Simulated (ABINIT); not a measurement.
# LiHg (Pm-3m) in ABINIT: a series of runs

The runs below take LiHg through equation of state, with LDA, PBEsol, BLYP, AM05.

Everything below comes from runs of ABINIT 10.8.3 (patched build). Logs are shortened: lines on timing, memory, paths and dates and some standing lists are left out, and cuts for length are marked. The log counts tension as positive stress, the text compression.

## 1. Starting point

It takes space group Pm-3m (No. 221, cubic). The conventional cell has a = 3.287 Å, b = 3.287 Å, c = 3.287 Å, α = 90.00°, β = 90.00°, γ = 90.00°. Around Hg (site symmetry m-3m) lie 8 Li at 2.85 Å. Li (site symmetry m-3m) is surrounded by 8 Hg at 2.85 Å.

## 2. Equation of state, LDA

The input, run.abi:

```
ndtset 7
getwfk -1
scalecart1 3*0.9795861087
scalecart2 3*0.9864848297
scalecart3 3*0.9932883884
scalecart4 3*1.0000000000
scalecart5 3*1.0066227096
scalecart6 3*1.0131594038
scalecart7 3*1.0196128224

pp_dirpath "./"
pseudos "Hg.GGA_PBE-JTH.xml, Li.GGA_PBE-JTH.xml"

acell 3*1.0 Angstrom
rprim
     3.2870000000     0.0000000000     0.0000000000
     0.0000000000     3.2870000000     0.0000000000
     0.0000000000     0.0000000000     3.2870000000
ntypat 2
znucl 80 3
natom 2
typat 1 2
xred
     0.5000000000     0.5000000000     0.5000000000
     0.0000000000     0.0000000000     0.0000000000

ecut 23.0
pawecutdg 45.0

kptopt 1
ngkpt 8 8 8
nshiftk 1
shiftk 0.0 0.0 0.0

ixc 7

nband 12
occopt 3
tsmear 0.05 eV

nstep 100
tolvrs 1.0e-9

iomode 3
prtwf 1
prtden 0
prteig 0
prtebands 0
```

Potentials or basis: JTH PAW PBE v2.0.

Command:

```sh
abinit run.abi > log 2>&1
```

run.abo:

```text
.Version 10.8.3 of ABINIT
 DATASET    1 : space group Pm -3 m (#221); Bravais cP (primitive cubic)
================================================================================
 Values of the parameters that define the memory need for DATASET  1.
     intxc =       0    ionmov =       0      iscf =      17    lmnmax =      18
     lnmax =       6     mgfft =      30  mpssoang =       3    mqgrid =    3001
     natom =       2  nloc_mem =       2    nspden =       1   nspinor =       1
    nsppol =       1      nsym =      48    n1xccc =       1    ntypat =       2
    occopt =       3   xclevel =       1
       mpw =        1213          nfft =       27000          nkpt =          35
 PAW method is used; the additional fine FFT grid is defined by:
   mgfftf=        40    nfftf =     64000
================================================================================
================================================================================
[... 71 lines left out ...]
 DATASET    7 : space group Pm -3 m (#221); Bravais cP (primitive cubic)
================================================================================
 Values of the parameters that define the memory need for DATASET  7.
     intxc =       0    ionmov =       0      iscf =      17    lmnmax =      18
     lnmax =       6     mgfft =      30  mpssoang =       3    mqgrid =    3001
     natom =       2  nloc_mem =       2    nspden =       1   nspinor =       1
    nsppol =       1      nsym =      48    n1xccc =       1    ntypat =       2
    occopt =       3   xclevel =       1
       mpw =        1355          nfft =       27000          nkpt =          35
 PAW method is used; the additional fine FFT grid is defined by:
   mgfftf=        40    nfftf =     64000
================================================================================
================================================================================

--------------------------------------------------------------------------------
------------- Echo of variables that govern the present computation ------------
--------------------------------------------------------------------------------
 -outvars: echo values of preprocessed input variables --------
            acell      1.8897261259E+00  1.8897261259E+00  1.8897261259E+00 Bohr
              amu      2.00590000E+02  6.94100000E+00
             ecut      2.30000000E+01 Hartree
           getwfk          -1
              ixc           7
           jdtset        1    2    3    4    5    6    7
         kptrlatt        8    0    0      0    8    0      0    0    8
          kptrlen1     4.86778263E+01
          kptrlen2     4.90206391E+01
          kptrlen3     4.93587232E+01
          kptrlen4     4.96922382E+01
          kptrlen5     5.00213355E+01
          kptrlen6     5.03461584E+01
          kptrlen7     5.06668432E+01
            natom           2
            nband          12
           ndtset           7
            ngfft          30      30      30
          ngfftdg          40      40      40
             nkpt          35
            nstep         100
             nsym          48
           ntypat           2
           occopt           3
        pawecutdg      4.50000000E+01 Hartree
           prtden           0
        prtebands           0
           prteig           0
            rprim1     3.2198995393E+00  0.0000000000E+00  0.0000000000E+00
                       0.0000000000E+00  3.2198995393E+00  0.0000000000E+00
                       0.0000000000E+00  0.0000000000E+00  3.2198995393E+00
            rprim2     3.2425756352E+00  0.0000000000E+00  0.0000000000E+00
                       0.0000000000E+00  3.2425756352E+00  0.0000000000E+00
                       0.0000000000E+00  0.0000000000E+00  3.2425756352E+00
            rprim3     3.2649389327E+00  0.0000000000E+00  0.0000000000E+00
                       0.0000000000E+00  3.2649389327E+00  0.0000000000E+00
                       0.0000000000E+00  0.0000000000E+00  3.2649389327E+00
            rprim4     3.2870000000E+00  0.0000000000E+00  0.0000000000E+00
                       0.0000000000E+00  3.2870000000E+00  0.0000000000E+00
                       0.0000000000E+00  0.0000000000E+00  3.2870000000E+00
            rprim5     3.3087688465E+00  0.0000000000E+00  0.0000000000E+00
                       0.0000000000E+00  3.3087688465E+00  0.0000000000E+00
                       0.0000000000E+00  0.0000000000E+00  3.3087688465E+00
            rprim6     3.3302549603E+00  0.0000000000E+00  0.0000000000E+00
                       0.0000000000E+00  3.3302549603E+00  0.0000000000E+00
                       0.0000000000E+00  0.0000000000E+00  3.3302549603E+00
            rprim7     3.3514673472E+00  0.0000000000E+00  0.0000000000E+00
                       0.0000000000E+00  3.3514673472E+00  0.0000000000E+00
                       0.0000000000E+00  0.0000000000E+00  3.3514673472E+00
          spgroup         221
           tolvrs      1.00000000E-09
           tsmear      1.83746611E-03 Hartree
            typat      1  2
           useylm           1
           xangst1     1.6099497696E+00  1.6099497696E+00  1.6099497696E+00
                       0.0000000000E+00  0.0000000000E+00  0.0000000000E+00
           xangst2     1.6212878176E+00  1.6212878176E+00  1.6212878176E+00
                       0.0000000000E+00  0.0000000000E+00  0.0000000000E+00
           xangst3     1.6324694663E+00  1.6324694663E+00  1.6324694663E+00
                       0.0000000000E+00  0.0000000000E+00  0.0000000000E+00
           xangst4     1.6435000000E+00  1.6435000000E+00  1.6435000000E+00
                       0.0000000000E+00  0.0000000000E+00  0.0000000000E+00
           xangst5     1.6543844232E+00  1.6543844232E+00  1.6543844232E+00
                       0.0000000000E+00  0.0000000000E+00  0.0000000000E+00
           xangst6     1.6651274801E+00  1.6651274801E+00  1.6651274801E+00
                       0.0000000000E+00  0.0000000000E+00  0.0000000000E+00
           xangst7     1.6757336736E+00  1.6757336736E+00  1.6757336736E+00
                       0.0000000000E+00  0.0000000000E+00  0.0000000000E+00
            xcart1     3.0423641411E+00  3.0423641411E+00  3.0423641411E+00
                       0.0000000000E+00  0.0000000000E+00  0.0000000000E+00
            xcart2     3.0637899466E+00  3.0637899466E+00  3.0637899466E+00
                       0.0000000000E+00  0.0000000000E+00  0.0000000000E+00
            xcart3     3.0849202003E+00  3.0849202003E+00  3.0849202003E+00
                       0.0000000000E+00  0.0000000000E+00  0.0000000000E+00
            xcart4     3.1057648879E+00  3.1057648879E+00  3.1057648879E+00
                       0.0000000000E+00  0.0000000000E+00  0.0000000000E+00
            xcart5     3.1263334669E+00  3.1263334669E+00  3.1263334669E+00
                       0.0000000000E+00  0.0000000000E+00  0.0000000000E+00
            xcart6     3.1466349022E+00  3.1466349022E+00  3.1466349022E+00
                       0.0000000000E+00  0.0000000000E+00  0.0000000000E+00
            xcart7     3.1666777031E+00  3.1666777031E+00  3.1666777031E+00
                       0.0000000000E+00  0.0000000000E+00  0.0000000000E+00
             xred      5.0000000000E-01  5.0000000000E-01  5.0000000000E-01
                       0.0000000000E+00  0.0000000000E+00  0.0000000000E+00
            znucl       80.00000    3.00000

================================================================================

 chkinp: Checking input parameters for consistency, jdtset=   1.

 chkinp: Checking input parameters for consistency, jdtset=   2.
[... 46 lines left out ...]
 getcut: wavevector=  0.0000  0.0000  0.0000  ngfft=  40  40  40
         ecut(hartree)=     45.000   => boxcut(ratio)=   2.17694

--- Pseudopotential description ------------------------------------------------
- pspini: atom type   1  psp file is ./Hg.GGA_PBE-JTH.xml
 Pseudopotential format is: paw10
 basis_size (lnmax)=  6 (lmn_size= 18), orbitals=   0   0   1   1   2   2
 Spheres core radius: rc_sph= 2.40020299
 Shapefunction is SIN type: shapef(r)=[sin(pi*r/rshp)/(pi*r/rshp)]**2
 Radius for shape functions =  2.25617906
 Compensation charge density is not taken into account in XC energy/potential

- pspini: atom type   2  psp file is ./Li.GGA_PBE-JTH.xml
 Pseudopotential format is: paw10
 basis_size (lnmax)=  5 (lmn_size=  9), orbitals=   0   0   0   1   1
 Spheres core radius: rc_sph= 1.60264751
 Shapefunction is BESSEL type: shapef(r,l)=aa(1,l)*jl(q(1,l)*r)+aa(2,l)*jl(q(2,l)*r)
 Radius for shape functions =  1.30023672
 Compensation charge density is not taken into account in XC energy/potential

   7.27436033E+02                                ecore*ucvol(ha*bohr**3)
--------------------------------------------------------------------------------

================================================================================

--- !BeginCycle
iteration_state: {dtset: 1, }
solver: {iscf: 17, nstep: 100, nline: 4, wfoptalg: 10, }
tolerances: {tolvrs: 1.00E-09, }
...
[... 1336 lines left out ...]
-Cartesian components of stress tensor (GPa)         [Pressure= -4.5706E+00 GPa]
- sigma(1 1)=  4.57055790E+00  sigma(3 2)=  0.00000000E+00
- sigma(2 2)=  4.57055790E+00  sigma(3 1)=  0.00000000E+00
- sigma(3 3)=  4.57055790E+00  sigma(2 1)=  0.00000000E+00

== END DATASET(S) ==============================================================
================================================================================

 -outvars: echo values of variables after computation  --------
            acell      1.8897261259E+00  1.8897261259E+00  1.8897261259E+00 Bohr
           etotal1    -4.9838894020E+01
           etotal2    -4.9838716962E+01
           etotal3    -4.9838429236E+01
           etotal4    -4.9838038308E+01
           etotal5    -4.9837548833E+01
           etotal6    -4.9836966469E+01
           etotal7    -4.9836305817E+01
            fcart1    -0.0000000000E+00 -0.0000000000E+00 -0.0000000000E+00
                      -0.0000000000E+00 -0.0000000000E+00 -0.0000000000E+00
            fcart2    -0.0000000000E+00 -0.0000000000E+00 -0.0000000000E+00
                      -0.0000000000E+00 -0.0000000000E+00 -0.0000000000E+00
            fcart3    -0.0000000000E+00 -0.0000000000E+00 -0.0000000000E+00
                      -0.0000000000E+00 -0.0000000000E+00 -0.0000000000E+00
            fcart4    -0.0000000000E+00 -0.0000000000E+00 -0.0000000000E+00
                      -0.0000000000E+00 -0.0000000000E+00 -0.0000000000E+00
            fcart5    -0.0000000000E+00 -0.0000000000E+00 -0.0000000000E+00
                      -0.0000000000E+00 -0.0000000000E+00 -0.0000000000E+00
[... 38 lines left out ...]
                       0.0000000000E+00  0.0000000000E+00  0.0000000000E+00
           xangst1     1.6099497696E+00  1.6099497696E+00  1.6099497696E+00
                       0.0000000000E+00  0.0000000000E+00  0.0000000000E+00
           xangst2     1.6212878176E+00  1.6212878176E+00  1.6212878176E+00
                       0.0000000000E+00  0.0000000000E+00  0.0000000000E+00
           xangst3     1.6324694663E+00  1.6324694663E+00  1.6324694663E+00
                       0.0000000000E+00  0.0000000000E+00  0.0000000000E+00
           xangst4     1.6435000000E+00  1.6435000000E+00  1.6435000000E+00
                       0.0000000000E+00  0.0000000000E+00  0.0000000000E+00
           xangst5     1.6543844232E+00  1.6543844232E+00  1.6543844232E+00
                       0.0000000000E+00  0.0000000000E+00  0.0000000000E+00
           xangst6     1.6651274801E+00  1.6651274801E+00  1.6651274801E+00
                       0.0000000000E+00  0.0000000000E+00  0.0000000000E+00
           xangst7     1.6757336736E+00  1.6757336736E+00  1.6757336736E+00
                       0.0000000000E+00  0.0000000000E+00  0.0000000000E+00
             xred      5.0000000000E-01  5.0000000000E-01  5.0000000000E-01
                       0.0000000000E+00  0.0000000000E+00  0.0000000000E+00
 Calculation completed.
```

Run time: 2.6 min. Hardware: 1 thread of Arm Neoverse V2, shared host; peak memory 0.13 GiB.

Results:

| Quantity | Value |
| --- | --- |
| Equilibrium volume | 16.36 Å³/atom (rough: see the caveat) |
| Bulk modulus | 36 GPa (rough) |

Energy against volume, from the lowest point:
| volume (Å³/atom) | energy (meV/atom) |
| --- | --- |
| 16.692 | 0.00 |
| 17.047 | 2.41 |
| 17.402 | 6.32 |
| 17.757 | 11.64 |
| 18.112 | 18.30 |
| 18.467 | 26.23 |
| 18.822 | 35.21 |

Caveat: pressures at fixed basis lie under the slope of the energies; the fit is doubtful: noisy points or a state that changes with volume; the minimum lies near or beyond the end of the volumes run; the PAW data sets were made with another functional, which shifts forces and pressure a little. Spin-orbit coupling is left out, which matters for the levels of Hg.

## 3. Equation of state, PBEsol

Edit run.abi of step 2 so:

```diff
@@ -28,2 +28,3 @@
 pawecutdg 45.0
+pawxcdev 0
 
@@ -34,3 +35,3 @@
 
-ixc 7
+ixc -116133
```

Potentials or basis: JTH PAW PBE v2.0.

Command:

```sh
abinit run.abi > log 2>&1
```

Wall time 2.6 min (1 thread of Arm Neoverse V2, shared host); peak memory 0.15 GiB.

The run converged. Its results:

| Quantity | Value |
| --- | --- |
| Equilibrium volume | 17.47 Å³/atom |
| Bulk modulus | 35 GPa |
| Pressure derivative of the bulk modulus | 4.0 (rough: it moves with the points fitted) |

Energy against volume, from the lowest point:
```tsv
volume (Å³/atom)	energy (meV/atom)
16.692	4.10
17.047	1.11
17.402	0.00
17.757	0.49
18.112	2.37
18.467	5.62
18.822	10.08
```

Caveat: pressures at fixed basis lie under the slope of the energies; the PAW data sets were made with another functional, which shifts forces and pressure a little. The run has no spin-orbit coupling, so splittings on Hg are missing.

## 4. Equation of state, BLYP

Edit run.abi of step 3 so:

```diff
@@ -35,3 +35,3 @@
 
-ixc -116133
+ixc -106131
```

Potentials or basis: JTH PAW PBE v2.0.

Command:

```sh
abinit run.abi > log 2>&1
```

run.abo:

```text
.Version 10.8.3 of ABINIT
 DATASET    1 : space group Pm -3 m (#221); Bravais cP (primitive cubic)
================================================================================
 Values of the parameters that define the memory need for DATASET  1.
     intxc =       0    ionmov =       0      iscf =      17    lmnmax =      18
     lnmax =       6     mgfft =      30  mpssoang =       3    mqgrid =    3001
     natom =       2  nloc_mem =       2    nspden =       1   nspinor =       1
    nsppol =       1      nsym =      48    n1xccc =       1    ntypat =       2
    occopt =       3   xclevel =       2
       mpw =        1213          nfft =       27000          nkpt =          35
 PAW method is used; the additional fine FFT grid is defined by:
   mgfftf=        40    nfftf =     64000
================================================================================
================================================================================
[... 71 lines left out ...]
 DATASET    7 : space group Pm -3 m (#221); Bravais cP (primitive cubic)
================================================================================
[... 1484 lines left out ...]
            fcart5    -0.0000000000E+00 -0.0000000000E+00 -0.0000000000E+00
                      -0.0000000000E+00 -0.0000000000E+00 -0.0000000000E+00
[... 38 lines left out ...]
                       0.0000000000E+00  0.0000000000E+00  0.0000000000E+00
           xangst1     1.6099497696E+00  1.6099497696E+00  1.6099497696E+00
                       0.0000000000E+00  0.0000000000E+00  0.0000000000E+00
           xangst2     1.6212878176E+00  1.6212878176E+00  1.6212878176E+00
                       0.0000000000E+00  0.0000000000E+00  0.0000000000E+00
           xangst3     1.6324694663E+00  1.6324694663E+00  1.6324694663E+00
                       0.0000000000E+00  0.0000000000E+00  0.0000000000E+00
           xangst4     1.6435000000E+00  1.6435000000E+00  1.6435000000E+00
                       0.0000000000E+00  0.0000000000E+00  0.0000000000E+00
           xangst5     1.6543844232E+00  1.6543844232E+00  1.6543844232E+00
                       0.0000000000E+00  0.0000000000E+00  0.0000000000E+00
           xangst6     1.6651274801E+00  1.6651274801E+00  1.6651274801E+00
                       0.0000000000E+00  0.0000000000E+00  0.0000000000E+00
           xangst7     1.6757336736E+00  1.6757336736E+00  1.6757336736E+00
                       0.0000000000E+00  0.0000000000E+00  0.0000000000E+00
             xred      5.0000000000E-01  5.0000000000E-01  5.0000000000E-01
                       0.0000000000E+00  0.0000000000E+00  0.0000000000E+00
 Calculation completed.
```

Run time: 2.5 min. Hardware: 1 thread of Arm Neoverse V2, shared host; peak memory 0.15 GiB.

What came out:

```yaml
Equilibrium_volume: "20.36 Å³/atom (rough: see the caveat)"
Bulk_modulus: 29 GPa (rough)
```

Energy against volume, from the lowest point:
| volume (Å³/atom) | energy (meV/atom) |
| --- | --- |
| 16.692 | 71.34 |
| 17.047 | 53.71 |
| 17.402 | 38.57 |
| 17.757 | 25.86 |
| 18.112 | 15.35 |
| 18.467 | 6.81 |
| 18.822 | 0.00 |

Caveat: pressures at fixed basis lie under the slope of the energies; the minimum lies near or beyond the end of the volumes run; the PAW data sets were made with another functional, which shifts forces and pressure a little. The run has no spin-orbit coupling, so splittings on Hg are missing.

## 5. Equation of state, AM05

Edit run.abi of step 4 so:

```diff
@@ -35,3 +35,3 @@
 
-ixc -106131
+ixc -120135
```

Command:

```sh
abinit run.abi > log 2>&1
```

It took 2.6 min on 1 thread of Arm Neoverse V2, shared host; peak memory 0.15 GiB.

The run converged. Its results:

| Item | Value |
| --- | --- |
| Equilibrium volume | 17.72 Å³/atom |
| Bulk modulus | 32 GPa |
| Pressure derivative of the bulk modulus | 4.2 (rough: it moves with the points fitted) |

Energy against volume, from the lowest point:
| volume (Å³/atom) | energy (meV/atom) |
| --- | --- |
| 16.692 | 6.61 |
| 17.047 | 2.66 |
| 17.402 | 0.55 |
| 17.757 | 0.00 |
| 18.112 | 0.79 |
| 18.467 | 2.91 |
| 18.822 | 6.22 |

Caveat: pressures at fixed basis lie under the slope of the energies; the PAW data sets were made with another functional, which shifts forces and pressure a little.

## 6. Overview

| level | V0 of scaled cells (Å³/atom) | B0 (GPa) |
| --- | --- | --- |
| LDA | - | - |
| PBEsol | 17.47 | 35 |
| BLYP | - | - |
| AM05 | 17.72 | 32 |

Alike in all rows: task equation of state; potentials or basis JTH PAW PBE v2.0; no spin polarisation; cell as given; k mesh 8 × 8 × 8; cutoff (eV) 626; smearing fermi-dirac 0.05 eV.

Caveats: pressures at fixed basis lie under the slope of the energies; the PAW data sets were made with another functional, which shifts forces and pressure a little; the minimum lies near or beyond the end of the volumes run (some runs); the fit is doubtful: noisy points or a state that changes with volume (some runs).

Total energies depend on the potentials used, so only differences within one code and one set of settings carry meaning.
